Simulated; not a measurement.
# TaS2 (P-3m1): notebook

One crystal, TaS2, is run at these levels: rPW86-PBE+D3(BJ); tasks: single point.

Program: an electronic-structure code. These are calculated values, not measurements. Logs are shortened: lines on timing, memory, paths and dates and some standing lists are left out, and cuts for length are marked.

### Step 1. The undisturbed crystal

Symmetry: P-3m1, No. 164, trigonal system. The conventional cell has a = 3.350 Å, b = 3.350 Å, c = 5.860 Å, α = 90.00°, β = 90.00°, γ = 120.00°. Around Ta (site symmetry -3m) lie 6 S at 2.43 Å. Around S (site symmetry 3m) lie 3 Ta at 2.43 Å.

### Step 2. Single point, rPW86-PBE+D3(BJ), 17.85 Å³/atom (volume scaled by 0.94)

input.yaml

```yaml
crystal:
  lattice:
    - [3.2816134642, 0.0, 0.0]
    - [-1.6408067321, 2.8419606254, 0.0]
    - [0.0, 0.0, 5.7403745971]
  atoms:
    - { symbol: Ta, position: [0.0, 0.0, 0.0] }
    - { symbol: S, position: [0.6666666667, 0.3333333333, 0.75] }
    - { symbol: S, position: [0.3333333333, 0.6666666667, 0.25] }
kpoints:
  mp_grid: { grid: [9, 9, 5] }
scf:
  occupations: { method: fermi_dirac, width: 0.1 }
hamiltonian:
  xc: { exchange: rpw86, correlation: pbe }
  dispersion: d3bj
  pseudopotentials: { kind: all_electron, lapw: { basis_error: 0.0005 } }
output:
  forces: true
  stress: true
  eigenvalues: true
```

Potentials or basis: all-electron LAPW, scalar-relativistic.

Started as:

```sh
> dft run input.yaml --threads 2 --pin off --max-ram 6144MiB --backend cpu --events-out ev --progress --plain --runs-dir out
```

Standard output:

```text
Warning: RAYON_NUM_THREADS=2 ignored (pool sized by the plan → 2); use --threads N
LAPW: plane waves up to 9.235 Å⁻¹, error target 5.0e-4 eV per atom; small_component_spin mean_spin; S in spheres of 1.021 Å, 14 of its electrons in bands, Dirac shells []; Ta in spheres of 1.356 Å, 43 of its electrons in bands, Dirac shells [] (how accurate: hamiltonian.pseudopotentials.lapw.basis_error, Limitations)
Engine: dft, aarch64-unknown-linux-gnu
Pseudopotentials: kind: all_electron
Pseudopotential: Ta, LAPW, valence charge 43, lapw/all_electron/scalar/gaussian/Ta, Koelling and Harmon's equation, gaussian nucleus
Pseudopotential: S, LAPW, valence charge 14, lapw/all_electron/scalar/gaussian/S, Koelling and Harmon's equation, gaussian nucleus
Functional definition: unnamed
  exchange = rpw86_x
  correlation = pbe_c
Crystal: 3 atoms, lattice volume = 53.536 Å³
Basis set: ecut = 324.95983779338803 eV, 713 PW (Γ), exchange–correlation at level 2
Bands: 43, of which v1, the nominal top of the filled ones, is band 36 counted from 1 (35 counted from 0)
Symmetry: 12 space group operations
Space group: P-3m1 (ITA 164), of the structure as read, at distance tolerance 3.8e-5 Å
k-points: 50 of 405
Non-local potential: Ta, projectors of the file, none
Non-local potential: S, projectors of the file, none
Initial density: superposition of atomic densities (chi_scale 0.1, normalization cell, long waves kept (reshape's long-wave potential 0.16 eV rms))
Initial wavefunctions: plane waves of lowest kinetic energy (no species holds an atomic orbital)
Functional: x = rpw86, c = pbe(β = 0.06672455060314922)
iter 1 solved again at ethr=2.30e-3 eV; its pass at ethr=1.00e-1 eV (dr2=1.63e0 eV) is discarded
SCF iter   1: F=—  HF=-446399.868178 eV  |F-HF|=—  |Δ(HF+E_count)|=         —  Δρ=4.97e-2  dr2=1.63e0  ethr=2.30e-3  ⟨swp⟩=2.0  Hψ=13986  notcnv=0
preconditioner: auto → LDOS  [metal: Δε(μ)=0.024 eV  Ē_g=17.276 eV  σ=0.100 eV  W_gap=0.06  n_scr=22 (ndim 8)  ℏωp=28.3 eV  f_vac=0.110  D(μ)=1.37/eV (n_scr^D=2)  β→1.0]
SCF iter   2: F=—  HF=-446399.546845 eV  |F-HF|=—  |Δ(HF+E_count)|=   3.21e-1  Δρ=2.60e-2  dr2=4.83e-1  ethr=2.30e-3  ⟨swp⟩=3.0  Hψ=6976  notcnv=0
iter 3 solved again at ethr=3.11e-5 eV; its pass at ethr=6.80e-4 eV (dr2=2.21e-2 eV) is discarded
SCF iter   3: F=—  HF=-446399.341189 eV  |F-HF|=—  |Δ(HF+E_count)|=   2.06e-1  Δρ=6.20e-3  dr2=2.21e-2  ethr=3.11e-5  ⟨swp⟩=2.0  Hψ=11392  notcnv=0
SCF iter   4: F=—  HF=-446399.309293 eV  |F-HF|=—  |Δ(HF+E_count)|=         —  Δρ=2.71e-3  dr2=3.91e-3  ethr=3.11e-5  ⟨swp⟩=2.0  Hψ=6114  notcnv=0
the basis was enlarged: its passes take 2.4 MiB over the memory plan, 2 of 2 planned eigensolver slots
SCF iter   5: F=—  HF=-446399.302766 eV  |F-HF|=—  |Δ(HF+E_count)|=   6.53e-3  Δρ=8.44e-4  dr2=2.37e-4  ethr=5.51e-6  ⟨swp⟩=2.2  Hψ=6120  notcnv=0
SCF iter   6: F=—  HF=-446399.302758 eV  |F-HF|=—  |Δ(HF+E_count)|=   8.51e-6  Δρ=1.80e-4  dr2=8.48e-6  ethr=3.34e-7  ⟨swp⟩=3.0  Hψ=6518  notcnv=0
SCF iter   7: F=—  HF=-446399.302765 eV  |F-HF|=—  |Δ(HF+E_count)|=   7.75e-6  Δρ=2.75e-5  dr2=2.00e-7  ethr=1.19e-8  ⟨swp⟩=3.0  Hψ=6572  notcnv=0
SCF iter   8: F=-446399.302766 eV  HF=-446399.302766 eV  |F-HF|=1.11e-8  |Δ(HF+E_count)|=   3.35e-7  Δρ=3.49e-6  dr2=2.83e-9  ethr=2.82e-10  ⟨swp⟩=3.0  Hψ=6572  notcnv=0
SCF 1 converged in 8 iterations: F = -446399.302766 eV  dr2 = 2.83e-9
SCF converged after 8 iterations
Free energy (F): -446399.302766 eV
Harris-Foulkes:  -446399.302766 eV  (|F-HF|=1.11e-8)
Internal energy: -446399.254029 eV  (E = F + TS)
E sigma→0 (E₀):  -446399.278397 eV
Entropy (-TS):   -0.048737 eV (-16.246 meV/atom)
Fermi energy:    14.483657 eV
--- Per-component energies (eV) ---
  E_band       = -6896.791624
  E_kinetic    = 495925.516861
  E_xc         = -10125.702045
  E_electrostatic = -932197.586421  (all electrons and nuclei)
  E_disp       = -1.482422  (pairwise vdW)
  E_smearing   = -0.048737  (= −TS)
  E_closure    = 0.000000  (closes the sum)
  E_atoms      = -446378.802148  (free atoms, spherical and without spin; not in F)
  Σ components = -446399.302766   (vs F -446399.302766, Δ=0.00e0)
  Basis errors (estimates in eV, not in F): energy 3.4e-4 per atom: plane waves 3.1e-4 (1.7e-4 summed), levels above the bands 5.1e-40, relativity 4.1e-8, radial functions 2.3e-5, core shells 7.0e-8; eigenvalues (radial functions only) 6.9e-7; not estimated: angular momenta, meshes, grids; target (lapw.basis_error) 5.0e-4; muffin-tin radii S 1.021 Å, Ta 1.356 Å
--- Forces (eV/Å), atoms counted from 1 ---
  atom   1  Ta     0.00000000    -0.00000000     0.00000000
  atom   2  S      0.00000000    -0.00000000    -2.78211558
  atom   3  S      0.00000000     0.00000000     2.78211558
  max |Σ_I F_I| component: 4.44e-16 eV/Å
--- Stress (GPa, compression-positive) ---
       21.030283       0.000000       0.000000
        0.000000      21.030283      -0.000000
        0.000000      -0.000000      23.012167
  P = ⅓ Tr σ = 21.6909 GPa (216.909 kbar)
--- Band table (eV; the first three rows and the last of 50) ---
  k-point 0: bands = ["-382.0691", "-382.0691", "-382.0403", "-203.1820", "-203.1820", "-203.1563", "-203.1514", "-203.1514", "-191.4721", "-191.4721", "-136.1077", "-136.1077", "-136.1077", "-136.1077", "-136.0960", "-136.0960", "-53.9681", "-20.6146", "-20.5296", "-20.5296", "-5.8376", "-5.7938", "-5.7867", "-5.7867", "-5.7711", "-5.7585", "-5.7585", "-1.0930", "1.2413", "7.1376", "9.9593", "9.9593", "13.1093", "13.7022", "13.7022", "14.4860", "14.4860", "14.7300", "18.8122", "18.8122", "19.8927", "20.7112", "23.5059"]
  k-point 1: bands = ["-382.0691", "-382.0691", "-382.0403", "-203.1820", "-203.1820", "-203.1563", "-203.1514", "-203.1514", "-191.4721", "-191.4721", "-136.1077", "-136.1077", "-136.1077", "-136.1077", "-136.0960", "-136.0960", "-53.9681", "-20.6147", "-20.5296", "-20.5296", "-5.8376", "-5.7938", "-5.7868", "-5.7868", "-5.7711", "-5.7585", "-5.7585", "-1.0060", "1.0516", "7.5167", "9.9696", "9.9696", "12.1977", "13.6480", "13.6480", "14.4745", "14.4745", "15.3319", "18.9729", "18.9729", "19.8851", "21.2231", "23.6163"]
  k-point 2: bands = ["-382.0691", "-382.0691", "-382.0403", "-203.1820", "-203.1820", "-203.1563", "-203.1514", "-203.1514", "-191.4721", "-191.4721", "-136.1077", "-136.1077", "-136.1077", "-136.1077", "-136.0960", "-136.0960", "-53.9681", "-20.6149", "-20.5296", "-20.5296", "-5.8376", "-5.7938", "-5.7868", "-5.7868", "-5.7711", "-5.7585", "-5.7585", "-0.8321", "0.7260", "8.3249", "9.9865", "9.9865", "10.9475", "13.5638", "13.5638", "14.4551", "14.4551", "15.8494", "19.2520", "19.2520", "20.0516", "22.0581", "23.7487"]
  k-point 49: bands = ["-382.0691", "-382.0691", "-382.0403", "-203.1820", "-203.1820", "-203.1563", "-203.1514", "-203.1514", "-191.4721", "-191.4721", "-136.1077", "-136.1077", "-136.1077", "-136.1077", "-136.0960", "-136.0960", "-53.9472", "-20.8012", "-20.8012", "-20.5236", "-5.8200", "-5.8059", "-5.7855", "-5.7855", "-5.7658", "-5.7658", "-5.7577", "1.2780", "1.2780", "8.6416", "8.6416", "8.7719", "10.6337", "10.7628", "10.7628", "15.8137", "16.0706", "16.0706", "19.7987", "19.7987", "21.7287", "23.3877", "23.3877"]
```

It took 16 s on 2 threads of Arm Neoverse V2, shared host; peak memory 0.54 GiB.

Results:

| Item | Value |
| --- | --- |
| Free energy | -446399.3028 eV |
| Pressure | 21.7 GPa |
| Largest force | 2.782 eV/Å |
| Band gap on the k mesh | none (metal or under the smearing width) |

Caveat: forces of over 1 eV/Å show positions far from the minimum, so gaps and moduli don't describe the material at rest.

### Step 3. Single point, rPW86-PBE+D3(BJ), 18.23 Å³/atom (volume scaled by 0.96)

input.yaml, as its differences from that of step 2:

```diff
@@ -2,5 +2,5 @@
   lattice:
-    - [3.2816134642, 0.0, 0.0]
-    - [-1.6408067321, 2.8419606254, 0.0]
-    - [0.0, 0.0, 5.7403745971]
+    - [3.3047241796, 0.0, 0.0]
+    - [-1.6523620898, 2.8619750921, 0.0]
+    - [0.0, 0.0, 5.7808011022]
   atoms:
```

Potentials or basis: all-electron LAPW, scalar-relativistic.

Started as:

```sh
> dft run input.yaml --threads 2 --pin off --max-ram 6144MiB --backend cpu --events-out ev --progress --plain --runs-dir out
```

It took 16 s on 2 threads of Arm Neoverse V2, shared host; peak memory 0.54 GiB.

Results (log left out):

- Free energy: -446399.4420 eV
- Pressure: 17.6 GPa
- Largest force: 2.357 eV/Å
- Band gap on the k mesh: none (metal or under the smearing width)

Caveat: forces of over 1 eV/Å show positions far from the minimum, so gaps and moduli don't describe the material at rest.
